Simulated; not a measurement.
TlBr:

```
Tl Br
1.0
     3.98000    0.00000    0.00000
     0.00000    3.98000    0.00000
     0.00000    0.00000    3.98000
Tl Br
1 1
Direct
  0.00000 0.00000 0.00000
  0.50000 0.50000 0.50000
```

| Item | Value |
| --- | --- |
| Program | unnamed code |
| Task | relaxation of cell and atoms |
| Functional | HSE06 |
| Potentials or basis | built-in PAW |
| Cutoff | 420 eV (not typed: the program's choice for these potentials) |
| k mesh | 4 × 4 × 4 |
| Occupations | fermi-dirac, width 0.05 eV |
| Spin | no spin polarisation |

At the start: volume 31.52 Å³/atom.

Where does the relaxation end?

It ends after 4 steps and the volume is 32.91 Å³/atom (+4.4 %); space group Pm-3m (No. 221, to 0.05 Å).

Step by step:
| step | energy change (eV) | largest force (eV/Å) | volume (Å³) |
| --- | --- | --- | --- |
| 1 | 0.0000 | 0.0000 | 63.04 |
| 2 | -0.0067 | 0.0000 | 64.65 |
| 3 | -0.0081 | 0.0000 | 65.83 |
| 4 | -0.0089 | 0.0000 | 65.83 |

Final structure:
```cif
data_structure
_symmetry_space_group_name_H-M 'P 1'
_symmetry_Int_Tables_number 1
_cell_length_a 4.0377
_cell_length_b 4.0377
_cell_length_c 4.0377
_cell_angle_alpha 90.000
_cell_angle_beta 90.000
_cell_angle_gamma 90.000
_cell_volume 65.83
loop_
_atom_site_label
_atom_site_type_symbol
_atom_site_fract_x
_atom_site_fract_y
_atom_site_fract_z
_atom_site_occupancy
Tl1 Tl 0.00000 0.00000 0.00000 1
Br1 Br 0.50000 0.50000 0.50000 1
```

Caveat: the plane-wave basis is chosen anew once the cell has moved, so the energies of steps on either side of that aren't comparable; the PAW data sets come from PBE, with cores solved anew for the run's functional, which leaves a small shift of forces and pressure.

Timing: the HSE06 cell relaxation behind this (2 atoms in its input) took 2.8 min on 2 threads of Intel Xeon at 2.5 GHz (Skylake/Cascade Lake), with a peak memory of 0.93 GiB. Command: `dft run input.yaml --threads 2 --pin off --max-ram 5632MiB --backend cpu --events-out ev --progress --plain --runs-dir out`. The host was shared, so the time is rough. The program was a development build.
